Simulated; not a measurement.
The cell is Tl3VSe4 (I-43m) from a database structure; cell and atoms were relaxed with r2SCAN+rVV10. Space group I-43m (No. 217), cubic; conventional cell a = 7.729 Å, 28.86 Å³ an atom. V has 4 Se at 2.28 Å; Tl has 4 Se at 3.16 Å; Se has 1 V at 2.28 Å and 3 Tl at 3.16 Å.

The questions ask for values computed with an electronic-structure code on this geometry. Non-magnetic throughout; all numbers are computed.

Given (6×6×6 mesh): The PBE gap is direct at N: 1.57 eV.

**Question.** How does the gap change from PBE to PBE+SOC (6×6×6)?

**Answer.** With PBE+SOC the valence top lies at H and the conduction bottom at N, 1.52 eV higher; the smallest vertical gap, at N, is 1.55 eV. The gap differs by -0.05 eV from PBE's.

**Question.** How does the gap change from PBE to r2SCAN (6×6×6)?

**Answer.** r2SCAN gives a direct gap of 1.77 eV at N. The gap differs by +0.19 eV from PBE's.

**Question.** How does the gap change from PBE to HSE06 (4×4×4)?

**Answer.** With HSE06 the gap is 2.30 eV and direct, at N. The gap differs by +0.73 eV from PBE's.

**Question.** How does the gap change from PBE to PBE0 (4×4×4)?

**Answer.** With PBE0 the gap is 2.99 eV and direct, at N. The gap differs by +1.41 eV from PBE's.

**Question.** How strongly does the crystal screen a field with clamped ions (r2SCAN)?

**Answer.** The clamped-ion dielectric constant comes out as 8.60 in all directions. Born charges, averaged over directions: V +1.18, Tl +2.24, Se -1.97 e.

Only the levels marked +SOC include spin-orbit coupling.

The meshes of the hybrids are coarse, so their gaps aren't converged to the digits shown.

Time and hardware: 8 timed runs behind this (inputs of 8 atoms) needed 16 s to 3.6 min of wall time each (median 65 s), on 4 threads of Arm Neoverse V1. Among them: PBE band structure, 17 s; r2SCAN single point, 17 s; r2SCAN+rVV10 relaxation, 36 s; PBE0 single point, 3.2 min; HSE06 single point, 3.3 min. This isn't a like-for-like benchmark. The hosts were shared with other jobs. The program was a development build.
